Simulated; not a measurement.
HgIBr (Cmc2_1) under strain

A 6-atom cell of HgIBr (Cmc2_1) from a materials database, relaxed with r2SCAN+rVV10 in a PAW code. It is orthorhombic, Cmc2_1 (No. 36); conventional cell a = 4.553 Å, b = 7.202 Å, c = 13.077 Å, 35.73 Å³ an atom. Around Hg lie 1 Br at 2.50 Å and 1 I at 2.65 Å; around I lie 1 Hg at 2.65 Å; around Br lie 1 Hg at 2.50 Å.

The axes x, y and z are those of this cell:
```xyz
6
Lattice="2.2765 -3.6011 0.0000 2.2765 3.6011 0.0000 0.0000 0.0000 13.0766" Properties=species:S:1:pos:R:3 pbc="T T T"
Hg    2.2765   -2.4640    6.5461
Hg    2.2765    2.4640    0.0078
I     2.2765   -2.8020    1.8127
I     2.2765    2.8020    8.3510
Br    2.2765   -0.6054    4.8747
Br    2.2765    0.6054   11.4130
```

Unstrained: PBE gives an indirect gap of 1.988 eV, from Γ–Z (0.74 of the way from Γ) to Γ; the least direct gap is 2.020 eV at Γ. r2SCAN gives an indirect gap of 2.380 eV, from Γ–Z (0.74 of the way from Γ) to Γ; the least direct gap is 2.405 eV at Γ. With HSE06 the valence top lies at Γ–Z (0.74 of the way from Γ) and the conduction bottom at Γ, 2.965 eV higher; the smallest vertical gap, at Γ, is 2.986 eV. Meshes: PBE 6×6×2, r2SCAN 6×6×2, HSE06 4×4×2. Strains are changes of length per length. After each strain the atoms were relaxed again with r2SCAN+rVV10 in this cell and within any symmetry left, so distortions that break it or need a larger cell weren't tested; points keep the names that they have in the unstrained zone. The values are computed, spin-unpolarised, and not measurements.

Changes of the least gap in eV (an overlap counts as a negative gap):
```
                                                       strain  volume change (%)  space group     PBE  r2SCAN   HSE06
                            isotropic +3.62 % on every length              +11.3       Cmc2_1  +0.224  +0.222  +0.258
epitaxial +2.66 % in the xy plane, free normal strain -2.09 %               +3.2       Cmc2_1  +0.113  +0.111  +0.129
                                     uniaxial +0.86 % along x               +0.9       Cmc2_1  +0.027  +0.028  +0.031
```

Isotropic +3.62 % on every length. HSE06: the gap goes from 2.965 to 3.223 eV (+0.258 eV); the edges go from Γ–Z (0.74) → Γ to Γ–Z (0.82) → Γ. Stress change with PBE, compression positive: xx -0.93, yy -1.25, zz -0.89 GPa.

Epitaxial +2.66 % in the xy plane, free normal strain -2.09 %. HSE06: the gap goes from 2.965 to 3.094 eV (+0.129 eV); the edges go from Γ–Z (0.74) → Γ to Γ–Z (0.65) → Γ. Stress change with PBE, compression positive: xx -0.43, yy -0.72, zz -0.05 GPa.

Uniaxial +0.86 % along x, other directions held. HSE06: the gap goes from 2.965 to 2.996 eV (+0.031 eV). Stress change with PBE, compression positive: xx -0.11, yy -0.10, zz -0.08 GPa.

Spin-orbit coupling is left out; in compounds of Pb, Bi, Tl or Hg it can lower a gap by up to about 1 eV, split its edges or invert the bands.

Where an edge lies off the special points, it is a point of the mesh or the k point where a search put PBE's edge or least direct gap, reused for the other functionals, whose own edges may lie a little apart.

The meshes of the hybrids are coarse, so their gaps aren't converged to the digits shown.

Wall-clock times with 6 atoms in the input: PBE single point (4 runs), 8.8 to 10 s each; r2SCAN single point (4 runs), 17 to 22 s each; HSE06 single point (4 runs), 2.9 to 3.4 min each. They ran on 4 threads of Arm Neoverse V1. Launch command: `dft run input.yaml --threads 4 --pin off --max-ram 4608MiB --backend cpu --events-out ev --progress --plain --runs-dir out`. This isn't a like-for-like benchmark. The hosts were shared, and the program was a development build.
